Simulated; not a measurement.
**Ti$_{3}$Al$_{5}$ under pressure: fit and missing row**

Ti$_{3}$Al$_{5}$, Pmmm, a = 3.885 Å, b = 4.002 Å, c = 8.052 Å. The structure is a Materials Project entry; whether it is the stable form wasn't checked. The program: PBEsol, PAW, 420 eV, Γ-centred 10×10×6 mesh on 8 atoms, Gaussian smearing 0.10 eV; no spin polarisation. Cell and atoms are relaxed at each pressure, and no other structure is tried, so the rows at high pressure may lie past a change of phase.

| V (Å³/atom) | P (GPa) |
| --- | --- |
| ? | 24.99 |
| 14.334 | 12.02 |
| 15.148 | 3.99 |
| 15.515 | 1.00 |
| 15.651 | -0.03 |
| 15.779 | -0.95 |

Task: Take V0 = 15.651 Å³/atom, count pressures from its P0 = -0.03 GPa, fit the third-order Birch–Murnaghan form to the other rows, and predict the missing volume.

Result: With the Eulerian strain f = ½[(V0/V)^(2/3) − 1] and y = (P − P0)/[3f(1 + 2f)^(5/2)], the form is the line y = B0 + 1.5 B0 (B0′ − 4) f. Rows (f, y): 0.03018, 115.0; 0.01101, 115.3; 0.00292, 115.9; -0.00271, 114.7. Means f = 0.01035, y = 115.23; Σ(Δf)² = 0.0006194, ΣΔfΔy = -0.002571; the slope is their ratio. y = 115.3 − 4.151 f GPa, so B0 = 115.3 GPa and B0′ = 4 + 2 × (-4.151)/(3 × 115.3) = 3.98. P = 24.99 GPa is met at f = 0.05567 (y = 115.07), so V = V0 (1 + 2f)^(−3/2) = 13.359 Å³/atom. The run gave 13.349 Å³/atom, so the fit is 0.010 Å³/atom too high, 0.41 % of the span of the series, against an rms of 0.001 Å³/atom on the fitted rows. The row lies outside the fitted range. The row closest to V0 fixes y poorly, since a few hundredths of a GPa are divided by a small f; without it the line misses by less than half as much. With a term in f² added B0′ becomes 4.39, so this figure hangs on the form.

Time and hardware: 6 of the runs behind this (inputs of 8 atoms) took 54 to 78 s of wall time each (median 57 s), on 2 threads of AMD EPYC 7R43 (Zen 3) or Arm Neoverse V1. Of these: PBEsol cell relaxation, 78 s. Launch command: `dft run input.yaml --threads 2 --pin off --max-ram 5120MiB --backend cpu --events-out ev --progress --plain --runs-dir out`. The hosts were shared, and the program was a development build.
